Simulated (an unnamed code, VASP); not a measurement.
# Cross-check of Ga48HO71 (H_O) between VASP and the unnamed code, part 2 of 2

Wanted: the spread between two codes on one cell, functional and k mesh. Of the first pair: The structure shown is the start of the unnamed-code relaxation below; VASP solves that cell, so the two are compared at the walk's first step.

VASP 6.6.1 and the unnamed code.

So far. Step 3 (VASP: single point, HSE06, start cell, pair 1): The run ends at a pressure of 4.30 GPa, with forces up to 0.091 eV/Å.

### Step 6. VASP: single point, HSE06, relaxed atoms in a fixed cell, pair 2

Level of this step: HSE06; plane waves and PAW (Ga_d, O, H) (VASP).

The same cell, functional and mesh now go to VASP, with its own data sets.

The run reads the wave functions of an earlier VASP run, which isn't shown here.

The input, INCAR:

```
SYSTEM = Ga48HO71
PREC = Accurate
ENCUT = 520
EDIFF = 1E-06
NELM = 100
ISMEAR = 0
SIGMA = 0.01
LREAL = Auto
ALGO = Normal
LHFCALC = .TRUE.
AEXX = 0.25
GGA = PE
HFSCREEN = 0.208
LASPH = .TRUE.
NELECT = 1052
NBANDS = 610
PRECFOCK = Fast
LORBIT = 11
LWAVE = .FALSE.
LCHARG = .FALSE.
ISIF = 2
```

The input, POSCAR:

```
Ga48HO71
1.0
   12.2531908300      0.0000000000     -0.0052300900
    0.0000000000      9.1168828800      0.0000000000
   -2.7669245800      0.0000000000     11.2819048400
Ga O H
48 71 1
Direct
    0.3411000000      0.0008800000      0.3425800000
    0.8410000000      0.1675800000      0.3441800000
[... 5 atom lines left out ...]
    0.5904100000      0.1680000000      0.3983800000
[... 1 atom line left out ...]
    0.8439400000      0.1655000000      0.8469100000
[... 1 atom line left out ...]
    0.6597700000      0.0008800000      0.6572300000
    0.4099200000      0.1673900000      0.6020700000
[... 3 atom lines left out ...]
    0.3409400000      0.3343700000      0.3421600000
    0.8419100000      0.5008800000      0.3416600000
[... 1 atom line left out ...]
    0.6588800000      0.3344600000      0.1578000000
[... 3 atom lines left out ...]
    0.5905500000      0.5008800000      0.3957100000
[... 1 atom line left out ...]
    0.8438300000      0.5008900000      0.8406000000
[... 1 atom line left out ...]
    0.6577800000      0.3205400000      0.6710000000
    0.4087100000      0.5008800000      0.6019100000
    0.9105200000      0.3339800000      0.6018500000
[... 1 atom line left out ...]
    0.5904300000      0.5008800000      0.8970100000
    0.3409400000      0.6673900000      0.3421600000
    0.8410000000      0.8341800000      0.3441800000
[... 1 atom line left out ...]
    0.6588800000      0.6673000000      0.1578000000
[... 3 atom lines left out ...]
    0.5904100000      0.8337600000      0.3983800000
[... 1 atom line left out ...]
    0.8439500000      0.8362700000      0.8469100000
[... 1 atom line left out ...]
    0.6577800000      0.6812300000      0.6710000000
    0.4099300000      0.8343700000      0.6020700000
    0.9105200000      0.6677800000      0.6018400000
[... 9 atom lines left out ...]
    0.6735200000      0.1680000000      0.2836200000
[... 11 atom lines left out ...]
    0.6745200000      0.1644000000      0.7865900000
[... 1 atom line left out ...]
    0.6636600000      0.1698600000      0.5566700000
[... 3 atom lines left out ...]
    0.5041800000      0.3349100000      0.3721100000
[... 5 atom lines left out ...]
    0.6729200000      0.5008800000      0.2807200000
[... 2 atom lines left out ...]
    0.3367400000      0.5008800000      0.4451300000
    0.8344700000      0.3357200000      0.4457800000
[... 1 atom line left out ...]
    0.5048100000      0.3339700000      0.8691600000
    0.4987700000      0.3356100000      0.6245900000
    0.9966300000      0.5008800000      0.6284800000
[... 1 atom line left out ...]
    0.8223300000      0.3383600000      0.7137400000
[... 1 atom line left out ...]
    0.6693400000      0.5008800000      0.7727800000
[... 2 atom lines left out ...]
    0.8354600000      0.3355700000      0.9433000000
[... 1 atom line left out ...]
    0.5041800000      0.6668500000      0.3721100000
[... 5 atom lines left out ...]
    0.6735200000      0.8337600000      0.2836200000
[... 3 atom lines left out ...]
    0.8344700000      0.6660400000      0.4457800000
[... 1 atom line left out ...]
    0.5048100000      0.6678000000      0.8691600000
    0.4987700000      0.6661500000      0.6246000000
[... 2 atom lines left out ...]
    0.8223300000      0.6634000000      0.7137300000
[... 1 atom line left out ...]
    0.6745200000      0.8373600000      0.7865800000
[... 1 atom line left out ...]
    0.6636600000      0.8319000000      0.5566700000
[... 1 atom line left out ...]
    0.8354500000      0.6662100000      0.9433000000
    0.6617200000      0.5008800000      0.5318800000
```

The input, KPOINTS:

```
Automatic mesh
0
Gamma
1 1 1
0 0 0
```

Potentials, in the order of the species: Ga_d, O and H (PBE family, release 64).

Started as:

```sh
export OMP_NUM_THREADS=3
mpirun -np 1 vasp_gam
```

Log:

```text
[... set-up lines as in an earlier step ...]
 entering main loop
       N       E                     dE             d eps       ncg     rms          rms(c)
DAV:   1    -0.885671092475E+03   -0.88567E+03   -0.30932E+01  1640   0.281E+01    0.382E+00
DAV:   2    -0.886217372274E+03   -0.54628E+00   -0.80145E+00  1512   0.778E+00    0.264E+00
DAV:   3    -0.886222637973E+03   -0.52657E-02   -0.13079E+00  1592   0.260E+00    0.184E+00
DAV:   4    -0.886191678622E+03    0.30959E-01   -0.12109E-01  1528   0.111E+00    0.113E+00
[...]
DAV:  12    -0.886174479080E+03    0.44578E-05   -0.15985E-05  1400   0.222E-02    0.143E-02
DAV:  13    -0.886174477251E+03    0.18291E-05   -0.79567E-06  1232   0.119E-02    0.847E-03
DAV:  14    -0.886174476454E+03    0.79725E-06   -0.37270E-06   968   0.964E-03
   1 F= -.88617448E+03 E0= -.88617448E+03  d E =-.104249E-22
```

Hardware: 1 × NVIDIA H100 80GB HBM3 (shared with other runs) with 1 MPI rank × 3 threads of AMD EPYC 7R13 (Zen 3), shared host.

Parts of OUTCAR (step 6):

```text
  Total       30.8734464     41.2959012     35.2125185     -0.0181202      0.0041040     -0.6146080
  in kB       39.2521234     52.5031053     44.7687668     -0.0230378      0.0052178     -0.7814051
[...]
7.63788      0.00811     10.69493        -0.019285     -0.001881      0.018013
     -0.98322      4.56646      4.19482         0.002199      0.000036      0.000957
      5.14821      3.05334      4.19547         0.006567     -0.001496     -0.001654
      5.73234      3.04686      1.43709        -0.004629     -0.002248      0.002004
     11.84901      4.56646      1.42647         0.001522     -0.000514      0.002664
      3.40121      4.56646      2.46000         0.019538     -0.000152     -0.016777
      9.52043      3.04960      2.45750         0.016176     -0.003655     -0.019400
      1.34605      3.04723      3.17698        -0.021435     -0.004418      0.017479
      7.46869      4.56646      3.16354        -0.010635      0.001222      0.009076
      1.86124      3.04714      0.61525         0.014341      0.000443     -0.018432
      7.99469      4.56646      0.59966         0.014758      0.000597     -0.012744
      2.89450      4.56646      5.02015        -0.014865     -0.001220      0.011821
      8.99148      3.06072      5.02488        -0.012645      0.002197      0.025611
[...]
-----------------------------------------------------------------------------------
    total drift:                               -0.034394     -0.042680     -0.001650

  FREE ENERGIE OF THE ION-ELECTRON SYSTEM (eV)
  ---------------------------------------------------
  free  energy   TOTEN  =      -886.1744764538 eV

  energy  without entropy=     -886.1744764538  energy(sigma->0) =     -886.17447645

[... 2 further parts left out ...]
[key lines of the parts left out:]
E-fermi :   6.6734
```

The run ends at a pressure of 4.55 GPa, with forces up to 0.048 eV/Å.

### Step 7. Comparison

Both answers:

| quantity | unnamed code | VASP | difference |
| --- | --- | --- | --- |
| gap on the k mesh (eV) | 1.823 | 1.828 | -0.005 |

A gap on the mesh is an upper bound, since the band edges may lie between its points. The cell carries a charge of -1 e against a uniform background, so its pressure also hangs on how the neutralising background is counted, and in a defect's cell a gap may be the spacing between its levels.

### Step 8. Results

```json
{
  "r.m.s. force difference (single point, HSE06, start cell, pair 1)": "14 meV/Å",
  "difference in gap on the k mesh (single point, HSE06, relaxed atoms in a fixed cell, pair 2)": "-0.0049 eV"
}
```

What this shows: The r.m.s. force difference is 14 meV/Å (single point, HSE06, start cell, pair 1), beyond the 12 meV/Å picked in this series as the mark of a large difference. What causes the difference of the single point, HSE06, start cell, pair 1 pair stays open here. How closely two codes agree says nothing of how well the functional describes the real material.

[Lines on the potential files, build, host, timing and source positions are cut from VASP's logs without a mark.]

[Logs are printed without paths, hosts, clocks, repeated set-up lines and the standing remarks that a program may print on its own settings, such as how far it seeks lower states.]

[Hosts, paths, dates, database ids (printed as entryN), source tags and the programs' standing remarks are cut or masked in the printed files.]

[VASP runs that did not converge can be left out without a line of their own.]
